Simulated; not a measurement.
This session for a fixed-spin-moment curve of V₃Si, space group Im-3m with the program through its Python package holds a mistake.

Notebook, run cell by cell (the value of a cell's last expression is shown):

```python
import dft as az
from tabulate import tabulate
```

```python
SMEARING = 'fermi_dirac'
XC = 'pbesol'
CUTOFF = 420
KSPACING = 0.32
N_EMPTY = -2
```

```python
crystal = (
    az.Lattice.bcc(4.921972)
    .space_group(229)
    .atom('V', (0.0, 0.0, 0.5))
    .atom('Si', (0.0, 0.0, 0.0))
    .primitive()
)

crystal.resolved().sites[-1]
```

    Site(symbol='Si', position=(0.0, 0.0, 0.0), moment=None, axis=None, held=None, saved=None)

```python
base = crystal.calculation()
base = base.occupations(SMEARING, width=100 * az.meV)
base = base.functional(XC)
base = base.basis(CUTOFF)
base = base.kpoints(spacing=KSPACING)
base = base.scf(extra_bands=N_EMPTY)
# a hard lock holds the total moment, with one Fermi level a spin
rows = []
for total in [0.0, 1.1, 2.2, 3.2, 4.3, 5.4]:
    r = base.spin('collinear', total=total, lock='hard').run().report
    up, down = r['spin_fermi_energies_ev']
    rows.append((total, r['free_energy_ev'], up - down, r['absolute_magnetization_mub']))
reference = rows[0][1]
rows = [(m, 1000 * (e - reference), split, size) for m, e, split, size in rows]
print(tabulate(rows, headers=['total muB', 'F - F(0) meV', 'EF up - down eV', 'absolute muB'], floatfmt='.4f', tablefmt='pipe'))
best = min(rows, key=lambda row: row[1])
print(f'lowest at {best[0]} muB per cell, {best[1]:.1f} meV against the first point')
```

    Traceback (most recent call last):
      File "<cell 4>", line 10, in <module>
        r = base.spin('collinear', total=total, lock='hard').run().report
            ~~~~~~~~~~~~~~~~~~~~~~~~~~~~~~~~~~~~~~~~~~~~~~~~~~~~^^
      ...
    dft.RefusalError: YAML parse error: error: line 23 column 18: invalid u64
      --> <input>:23:18
       |
    21 |     lock_magnetization: hard
    22 | scf:
    23 |   n_extra_bands: -2
       |                  ^ invalid u64
    24 |   occupations:
    25 |     method: fermi_dirac
       |

Find the fault and give the corrected session.

The fault: a negative count of extra bands. The correction:

```diff
--- before
+++ after
@@
 KSPACING = 0.32
-N_EMPTY = -2
 
@@
 base = base.kpoints(spacing=KSPACING)
-base = base.scf(extra_bands=N_EMPTY)
 # a hard lock holds the total moment, with one Fermi level a spin
```

Notebook, run cell by cell (the value of a cell's last expression is shown):

(earlier cells as before)

In [2]:
```python
SMEARING = 'fermi_dirac'
XC = 'pbesol'
CUTOFF = 420
KSPACING = 0.32
```

In [3]:
```python
crystal = (
    az.Lattice.bcc(4.921972)
    .space_group(229)
    .atom('V', (0.0, 0.0, 0.5))
    .atom('Si', (0.0, 0.0, 0.0))
    .primitive()
)

crystal.resolved().sites[-1]
```
Out [3]:
```text
Site(symbol='Si', position=(0.0, 0.0, 0.0), moment=None, axis=None, held=None, saved=None)
```

In [4]:
```python
base = crystal.calculation()
base = base.occupations(SMEARING, width=100 * az.meV)
base = base.functional(XC)
base = base.basis(CUTOFF)
base = base.kpoints(spacing=KSPACING)
# a hard lock holds the total moment, with one Fermi level a spin
rows = []
for total in [0.0, 1.1, 2.2, 3.2, 4.3, 5.4]:
    r = base.spin('collinear', total=total, lock='hard').run().report
    up, down = r['spin_fermi_energies_ev']
    rows.append((total, r['free_energy_ev'], up - down, r['absolute_magnetization_mub']))
reference = rows[0][1]
rows = [(m, 1000 * (e - reference), split, size) for m, e, split, size in rows]
print(tabulate(rows, headers=['total muB', 'F - F(0) meV', 'EF up - down eV', 'absolute muB'], floatfmt='.4f', tablefmt='pipe'))
best = min(rows, key=lambda row: row[1])
print(f'lowest at {best[0]} muB per cell, {best[1]:.1f} meV against the first point')
```
```text
RunWarning: this spin-polarised run has no starting moment large enough to seed its density, and nothing else in its deck makes the two spin channels differ, so an SCF from that start keeps the magnetisation at zero until it first converges, unless a state [...]
|   total muB |   F - F(0) meV |   EF up - down eV |   absolute muB |
|------------:|---------------:|------------------:|---------------:|
|      0.0000 |         0.0000 |            0.0000 |         0.0000 |
|      1.1000 |        77.4287 |            0.2510 |         1.1000 |
|      2.2000 |       257.4398 |            0.4031 |         2.2000 |
|      3.2000 |       494.6824 |            0.5423 |         3.2000 |
|      4.3000 |       828.5550 |            0.6721 |         4.3000 |
|      5.4000 |      1240.9358 |            0.8400 |         5.4000 |
lowest at 0.0 muB per cell, 0.0 meV against the first point
```

Notes:
- For a metal this k-point mesh is coarse: on a finer one energies can move by several to tens of meV an atom and pressures by half a GPa or more, differences at one mesh by less.
- The structure comes from a database of computed cells and needn't be a stable or known phase.
- Warnings are shown shortened and without file and line.
- Only points where the Fermi levels of the two spins meet (minima, maxima and zero moment) are free solutions; a shallow minimum can lie between the points.
- Run time: 26 s on 1 thread of Arm Neoverse V1 (shared host), peak memory 0.45 GiB.
